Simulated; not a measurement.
How much do the gradients of KCdF3 depend on the method?

Cell: an entry of the Crystallography Open Database (COD), its atoms then relaxed with PBE in this cell.

Space group Pnma (No. 62); a = 6.1030, b = 8.6600, c = 6.1030 Å.

```csv
site,Wyckoff,site symmetry,x,y,z
K,4c,.m.,0.0444,0.2500,0.9921
Cd,4b,-1,0.0000,0.0000,0.5000
F9,4c,.m.,0.4767,0.2500,0.0842
F13,8d,1,0.2978,0.0438,0.7016
```

One atom of each set is listed.

First run. The numbers come from a DFT calculation (PBE, plane waves and PAW, scalar-relativistic, 420 eV cutoff, Γ-centred 4×3×4 k-points, Fermi–Dirac smearing 0.02 eV).

```
site  V_zz (10²¹ V/m²)     η
   K             -1.25  0.57
  Cd             -0.72  0.92
  F9              8.41  0.10
 F13              8.30  0.05
```

Second run. The same atoms and settings, except that the functional is r2SCAN and the cutoff is 500 eV.

Question: Given the first result, estimate the second.

Answer: 

| site | V_zz | η | change of V_zz |
| --- | --- | --- | --- |
| K | -1.34 | 0.56 | -0.09 |
| Cd | -0.80 | 0.88 | -0.08 |
| F9 | 7.68 | 0.09 | -0.73 |
| F13 | 7.56 | 0.02 | -0.74 |

The largest change of V_zz is on F13, from 8.30 to 7.56. In per cent, |V_zz| changes by +8 on K, +11 on Cd, -9 on F (all sites that start above 0.5).

Without spin–orbit coupling (the program notes it for Cd) the gradients can shift by some per cent, and by up to a factor of two, as the program warns.

Time and hardware: of two timed runs behind this (inputs of 20 atoms), the shorter took 2.4 min of wall time and the longer 3.5 min, on one thread of Arm Neoverse V1. Launch command: `dft run input.yaml --threads 1 --pin off --max-ram 3072MiB --backend cpu --events-out ev --progress --plain --runs-dir out`. The hosts were shared with other jobs. The program was a development build.
